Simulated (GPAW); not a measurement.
Wanted: an ASE script for a GPAW 26.7.0 run.

| Property | Result |
| --- | --- |
| Task | relaxation of cell and atoms |
| Functional | PBE |
| Dispersion | D3(BJ) |
| Potentials or basis | GPAW PAW data sets (gpaw-data 1.2.1) |
| Cutoff | 600 eV |
| Basis | pw |
| k mesh | 9 × 9 × 9 |
| Occupations | fermi-dirac, width 0.05 eV |
| Spin | no spin polarisation |
| Target pressure | 2 GPa |
| Maxiter | 150 |
| Optimizer | BFGS |
| Fmax | 0.02 eV/Å |
| Max steps | 40 |
| Target pressure | 2 GPa |
| Convergence | density=1e-05 forces=0.0001 |

The system is ZnS.

```
CELL_PARAMETERS angstrom
0.00000 2.70200 2.70200
2.70200 0.00000 2.70200
2.70200 2.70200 0.00000
ATOMIC_POSITIONS crystal
Zn 0.75000 0.75000 0.75000
S 0.00000 0.00000 0.00000
```

The input as run:

run.py

```python
from ase import Atoms
from ase.calculators.mixing import SumCalculator
from ase.filters import FrechetCellFilter
from ase.io import write
from ase.optimize import BFGS
from ase.units import GPa
from dftd3.ase import DFTD3
from gpaw import GPAW, PW

atoms = Atoms(['Zn', 'S'],
              cell=[[0.0, 2.702, 2.702],
                    [2.702, 0.0, 2.702],
                    [2.702, 2.702, 0.0]],
              scaled_positions=[[0.75, 0.75, 0.75],
                                [0.0, 0.0, 0.0]],
              pbc=True)

calc = GPAW(mode=PW(600),
            xc='PBE',
            kpts={'size': (9, 9, 9), 'gamma': True},
            occupations={'name': 'fermi-dirac', 'width': 0.05},
            nbands=18,
            convergence={'density': 1e-05, 'forces': 0.0001},
            maxiter=150,
            txt='gpaw.txt')
atoms.calc = SumCalculator([calc, DFTD3(method='pbe', damping='d3bj')])
opt = BFGS(FrechetCellFilter(atoms, scalar_pressure=2 * GPa), trajectory='relax.traj', logfile='-')
done = opt.run(fmax=0.02, steps=40)
calc.write('gs.gpw')
write('result.traj', atoms)
print('Converged:', done)
print('Cell:', atoms.cell.cellpar().round(4))
print('Volume:', round(atoms.get_volume(), 4))
print(atoms.get_scaled_positions().round(5))
```

Potentials or basis: GPAW PAW data sets (gpaw-data 1.2.1), pw.

Launch:

```sh
$ OMP_NUM_THREADS=1 python run.py
```

Results of the run:

| Quantity | Value |
| --- | --- |
| Relaxed volume | 18.93 Å³/atom |
| Relaxed cell | a = 3.769 Å, b = 3.769 Å, c = 3.769 Å, α = 60.00°, β = 60.00°, γ = 60.00° |
| Space group after relaxing (to 0.05 Å) | F-43m (No. 216) |
| Energy change on relaxing (the enthalpy is what falls) | +2.5 meV/atom |
| Ionic steps | 3 |
| Pressure after relaxing | 2.1 GPa |
| Band gap on the k mesh | 2.28 eV, direct |
| Dispersion energy per atom | -0.322 eV |

Caveat: the real-space grid changes only in steps as the cell moves.

Wall time 43 s on 1 thread of Arm Neoverse V2, on a shared host, peak memory 0.19 GiB.
